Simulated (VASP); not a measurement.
A run of VASP 6.6.1:

File INCAR:

```
ALGO = Normal
EDIFF = 1E-7
ENCUT = 520
GGA = PE
ISIF = 2
ISMEAR = -1
LASPH = T
LCHARG = T
LELF = T
LREAL = F
LVHAR = T
LWAVE = F
NBANDS = 18
NELM = 60
PREC = Accurate
SIGMA = 0.05
```

Contents of KPOINTS:

```
k-points
0
Gamma
  7 7 7
```

The input POSCAR:

```
Sb2Au
1.0
    0.0000000000      3.3280000000      3.3280000000
    3.3280000000      0.0000000000      3.3280000000
    3.3280000000      3.3280000000      0.0000000000
Au Sb
1 2
Direct
    0.0008380000      0.0049710000     -0.0068820000
    0.7453730000      0.7649900000      0.7400280000
    0.2394090000      0.2627290000      0.2529540000
```

Potentials or basis: VASP PAW PBE potentials, release 64 (Au, Sb).

Run with:

```sh
$ cat potpaw_PBE.64/Au/POTCAR potpaw_PBE.64/Sb/POTCAR > POTCAR
$ mpirun -np 1 vasp_std > vasp.out
```

Hardware: 1 thread of Intel(R) Xeon(R) Platinum 8488C (Sapphire Rapids) (shared host).

Task: Estimate the wall time of this run.

Result: Wall time 2.4 min on 1 thread of Intel(R) Xeon(R) Platinum 8488C (Sapphire Rapids) (shared host), peak memory 0.37 GiB. Counts: scf iterations 14, k points 172.
